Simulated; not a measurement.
# MoSe2 under changes of volume

One of the cells (20.129 Å³/atom); the others are scaled copies at fixed shape and fractional positions:

```
CELL_PARAMETERS angstrom
3.28800 0.00000 0.00000
-1.64400 2.84749 0.00000
0.00000 0.00000 12.90000
ATOMIC_POSITIONS crystal
Mo 0.66667 0.33333 0.75000
Mo 0.33333 0.66667 0.25000
Se 0.66667 0.33333 0.37500
Se 0.33333 0.66667 0.87500
Se 0.66667 0.33333 0.12500
Se 0.33333 0.66667 0.62500
```

```yaml
Program: an electronic-structure code
Functional: PBE
Potentials_or_basis: built-in PAW earlier set
Cutoff: 640 eV
Density_cutoff: 2560 eV
k_mesh: 9 × 9 × 2
Occupations: fermi-dirac, width 0.05 eV
Spin: no spin polarisation
```

```tsv
volume (Å³/atom)	energy over the lowest point (meV/atom)	pressure (GPa)	largest force (eV/Å)
18.922	?	?	?
19.324	86.54	14.7	1.861
19.727	54.00	11.2	1.468
20.129	29.86	8.0	1.104
20.532	13.30	5.2	0.766
20.935	3.57	2.6	0.452
21.337	0.00	0.3	0.162
```

What does the run at 18.922 Å³/atom give?

Energy over the lowest point 128.42 meV/atom; pressure 18.7 GPa; largest force 2.286 eV/Å.

Worked out: A Birch-Murnaghan fit of order 3 (a polynomial in V^(-2/3)) to the other rows has its minimum at 21.39 Å³/atom, just outside them, with B0 = V·E''(V) = 116 GPa and B' = 4.4 at fixed shape and positions, which overstates the stiffness. It gives 128.33 meV/atom at 18.922 Å³/atom, against the run's 128.42, and -dE/dV = 18.6 GPa, against 18.7.

Energies are extrapolated to zero smearing.

Caveats: the cell's inner coordinates are idealised or old, which leaves forces on the atoms; this functional lacks dispersion, which binds the layers, so the pressure and a relaxed spacing across them are unreliable.

Time and hardware: 7 timed runs behind this (PBE single point; inputs of 6 atoms) took 15 to 19 s of wall time each (median 16 s), on 2 threads of Intel Xeon Platinum 8175M (Skylake/Cascade Lake). Launch command: `dft run input.yaml --threads 2 --pin off --max-ram 5120MiB --backend cpu --events-out ev --progress --plain --runs-dir out`. The hosts were shared with other jobs. The program was a development build.
